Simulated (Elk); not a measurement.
Run record: band masses on short lines of KI (Fm-3m)

Method: TB-mBJ, all-electron APW+lo in Elk 11.2.3 with local patches, scalar-relativistic.

The folder already holds the converged ground state and the states on this k mesh.

The species files are Elk's own with the sphere radii set to K 2.4, I 2.6 bohr, and with local orbitals added for empty shells (K d). The input shows the first of 4 lines; each takes a call.

Command:

```sh
OMP_NUM_THREADS=1 elk
```

Input file:

```
tasks
  20

xctype
  100 208 12

rgkmax
  7.5

gmaxvr
  14.0

lmaxapw
  9

lmaxo
  7

lmaxi
  2

nrmtscf
  1.5

lradstp
  4

nempty
  34

epspot
  0.6

epsengy
  1e-07

maxscl
  120

swidth
  0.001

mixtype
  1

beta0
  0.15

lorbcnd
  .true.

nxlo
  3

sppath
  './'

avec
  0.00000000000 6.67597720992 6.67597720992
  6.67597720992 0.00000000000 6.67597720992
  6.67597720992 6.67597720992 0.00000000000

atoms
  2
  'K.in'
  1
  0.000000000000 0.000000000000 0.000000000000   0.000 0.000 0.000
  'I.in'
  1
  0.500000000000 0.500000000000 0.500000000000   0.000 0.000 0.000

ngridk
  12 12 12

plot1d
  2 9
  0.0000000000 -0.0224903442 -0.0224903442
  0.0000000000 0.0224903442 0.0224903442
```

The program printed:

```
| Elk code version 11.2.3 started |

| Current task : 20 |

Info(bandstr):
 Band structure plot written to BAND.OUT

 Fermi energy is at zero in plot

 Vertex location lines written to BANDLINES.OUT

| Elk code stopped |
```

The tasks finished; they iterate nothing.

Masses along directions:

Band masses of an insulating crystal from even polynomial fits to Kohn-Sham levels on short lines through the extrema on the k mesh (which needn't be the exact edges), negative for holes, branches counted from there; Cartesian axes as in the input.

- Band gap: 5.852 eV

```
      side  k a (r.l.u.)  k b (r.l.u.)  k c (r.l.u.)  direction  number  level from edge (eV)  band mass (mₑ)
   valence             0             0             0        100       3                     0          -0.716
   valence             0             0             0        100       2                     0           -3.45
   valence             0             0             0        100       1                     0           -3.45
conduction             0             0             0        100       1                     0            0.41
   valence             0             0             0        110       3                     0          -0.734
   valence             0             0             0        110       2                     0           -3.09
   valence             0             0             0        110       1                     0           -3.44
conduction             0             0             0        110       1                     0            0.41
   valence             0             0             0        111       3                     0           -0.74
   valence             0             0             0        111       2                     0            -3.2
   valence             0             0             0        111       1                     0            -3.2
conduction             0             0             0        111       1                     0            0.41
```

Limits of these numbers: no spin-orbit coupling on heavy atoms; without spin-orbit coupling, bands that meet at the valence top are not the light and heavy holes of experiment; this read-out of Elk was held against a second program or published values on a few crystals only; TB-mBJ tends to narrow bands, so its masses often come out heavy; TB-mBJ has no energy functional, levels alone carry meaning.

Time and hardware: 7.4 s on 1 thread of Arm Neoverse V2, on a shared host, peak memory 0.08 GiB.
